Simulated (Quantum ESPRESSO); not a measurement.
## AgI under changes of volume

One of the cells (33.902 Å³/atom); the others are scaled copies at fixed shape and fractional positions:

```
I Ag
1.0
     0.00000    3.23650    3.23650
     3.23650    0.00000    3.23650
     3.23650    3.23650    0.00000
I Ag
1 1
Direct
  0.75000 0.75000 0.75000
  0.00000 0.00000 0.00000
```

Measurements of this composition are mostly on another form, of space group No. 229.

* Program: Quantum ESPRESSO 7.5
* Functional: PBEsol
* Potentials or basis: GBRV 1.5 PBEsol
* Cutoff: 762 eV
* Density cutoff: 6095 eV
* k mesh: 7 × 7 × 7
* Occupations: fermi-dirac, width 0.05 eV
* Spin: no spin polarisation

```tsv
volume (Å³/atom)	energy over the lowest point (meV/atom)	pressure (GPa)
31.868	9.76	1.9
32.546	3.12	1.0
33.224	0.00	0.2
33.902	0.10	-0.5
34.580	2.88	-1.1
35.258	?	?
35.936	15.39	-2.1
```

Q: What does the run at 35.258 Å³/atom give?

A: Energy over the lowest point 8.08 meV/atom; pressure -1.6 GPa.

Worked out: A Birch-Murnaghan fit of order 3 (a polynomial in V^(-2/3)) to the other rows has its minimum at 33.55 Å³/atom with B0 = V·E''(V) = 34 GPa and B' = 5.6. It gives 8.09 meV/atom at 35.258 Å³/atom, against the run's 8.08, and -dE/dV = -1.5 GPa, against -1.6.

Energies are extrapolated to zero smearing.

Run times: 7 timed runs behind this (PBEsol single point; inputs of 2 atoms) needed 23 to 26 s of wall time each (median 24 s), on 2 MPI ranks of Arm Neoverse V1. Launch command: `OMP_NUM_THREADS=1 mpirun -n 2 pw.x -nk 2 -in pw.in > pw.out`. The hosts were shared, so the times are rough.
